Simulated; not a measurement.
## Epitaxial strain in CoTe₂: moduli and critical thickness

The calculation used DFT PBE, scalar-relativistic, plane waves, PAW. Settings: 420 eV cutoff, 12×12×8 k-mesh, Gaussian smearing of 0.10 eV, no spin polarisation.

Starting point, cell and atoms relaxed:

```xyz
3
Lattice="3.7827 0.0000 0.0000 -1.8914 3.2760 0.0000 0.0000 0.0000 5.6095" Properties=species:S:1:pos:R:3 pbc="T T T"
Co    0.0000    0.0000    0.0000
Te    1.8914    1.0920    4.2850
Te    0.0000    2.1840    1.3245
```

The a-b plane is strained alike in both directions, as on a substrate, while c and the atoms relax within the symmetry that the strain leaves. Stress is positive in compression; energies are free energies at the smearing used, per atom. In a metal the modulus and the response of c depend on the k mesh and the smearing, and in simple metals such as Al they can be off by tens of per cent.

A cell with an odd number of electrons and no spin polarisation is a metal by construction and may be lower with spin.

```tsv
strain (%)	c (Å)	σ in plane (GPa)	ΔE (meV/atom)
-6.0	6.3213	6.62	68.00
-4.0	5.9469	5.37	31.56
-2.0	5.7687	2.71	7.68
+0.0	5.6095	-0.04	0.00
+2.0	5.5067	-2.52	7.72
+4.0	5.3836	-4.38	27.91
+6.0	5.2668	-5.81	57.36
```

Question: Get the biaxial modulus twice, from the stresses and from the energies of the innermost pair.

Answer: From stress: M = −Δσ/Δε = (2.71 − (-2.52)) / 0.040 = 131 GPa. Two in-plane directions each store σε/2, so the energy density is Mε²: M = (mean ΔE)/(V ε²) = 7.70 meV / (23.171 Å³ × 0.020²) × 0.16022 GPa Å³/meV = 133 GPa. The two agree.

Question: How well does Mε², with M from the stresses, predict the outermost points?

Answer: 68.1 meV predicted against 68.0 computed at -6.0 %; 68.1 meV predicted against 57.4 computed at +6.0 %. The departures hold terms beyond second order and the noise of the energies.

Question: How does c respond, and up to what thickness can a film with 1 % or 2 % misfit stay coherent on a thick substrate?

Answer: c answers with ε_c = −1.16 ε. In an isotropic solid that ratio is 2ν/(1 − ν), so ν = r/(2 + r) = 0.37. A film of thickness h stores Mε²h per area, 13.1 mJ/m² per nm at 1 %. The Matthews–Blakeslee balance for pure edge misfit dislocations, h = b/(8πf(1 + ν)) × (ln(h/b) + 1), with b taken as the in-plane vector a = 3.78 Å, solved by iteration, gives 3.6 nm at f = 1 % and 1.2 nm at 2 %. This is an isotropic estimate in which the moduli cancel; the real Burgers vector, glide system, anisotropy and slow kinetics can shift it by a factor of a few, mostly upward.

Wall-clock times with 3 atoms in the input, where recorded: PBE single point, 11 s; PBE cell relaxation (6 runs), 54 s to 1.7 min each. They ran on one thread (processor not recorded). Each time covers all that its run computed. The program was a development build.
